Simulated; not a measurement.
Does relaxation matter for the field gradients of LuVO4?

Start: a structure deposited in the COD (listed for 873 K), atoms as given.

Space group I4_1/amd:1 (No. 141); a = 7.0367, c = 6.2718 Å.

```
site  Wyckoff  site symmetry       x       y       z
  Lu       4a           -4m2  0.0000  0.5000  0.2500
   V       4b           -4m2  0.0000  0.0000  0.5000
   O      16h            .m.  0.0000  0.1852  0.3301
```

One atom of each set is listed; the run and its k-mesh use a cell of 12 atoms with edges of 5.88, 5.88, 5.88 Å.

Computed with an electronic-structure code: DFT, PBE, plane waves and PAW, scalar-relativistic, 420 eV cutoff, Γ-centred 5×5×5 k-points, Fermi–Dirac smearing 0.02 eV.

The largest force at the start is 1.6 eV/Å. Relaxing the ions at fixed cell moves them by 0.035 Å at most (atom 12, O) and 0.028 Å rms. End positions:

Lu (0.0000, 0.5000, 0.2500)
V (0.0000, 0.0000, 0.5000)
O (0.0000, 0.1875, 0.3252)

```csv
site,moved (Å),first shell before,first shell after,V_zz before (10²¹ V/m²),η before
Lu,0.000,8 O at 2.27–2.45 Å,8 O at 2.25–2.43 Å,12.59,0.00
V,0.000,4 O at 1.68 Å,4 O at 1.72 Å,-3.14,0.00
O,0.035,1 V at 1.68 Å,1 V at 1.72 Å,-2.03,0.69
```

Problem. What are V_zz and η after the relaxation?

Solution. 

```tsv
site	V_zz after	η after	change of V_zz
Lu	14.43	0.00	+1.84
V	-3.39	0.00	-0.25
O	-2.02	0.88	+0.01
```

The largest change of V_zz is on Lu, from 12.59 to 14.43. In per cent, |V_zz| changes by +15 on Lu, +8 on V, 0 on O (all sites that start above 0.5). Where |V_zz| stays above 0.1, η moves most on O, from 0.69 to 0.88.

Without spin–orbit coupling the gradients at and beside Lu can be off by some per cent, at some sites by more.

Cost: of two timed runs behind this (inputs of 12 atoms), the shorter needed 25 s of wall time and the longer 64 s, on one thread of Arm Neoverse V1. Launch command: `dft run input.yaml --threads 1 --pin off --max-ram 2560MiB --backend cpu --events-out ev --progress --plain --runs-dir out`. The hosts were shared with other jobs. The program was a development build.
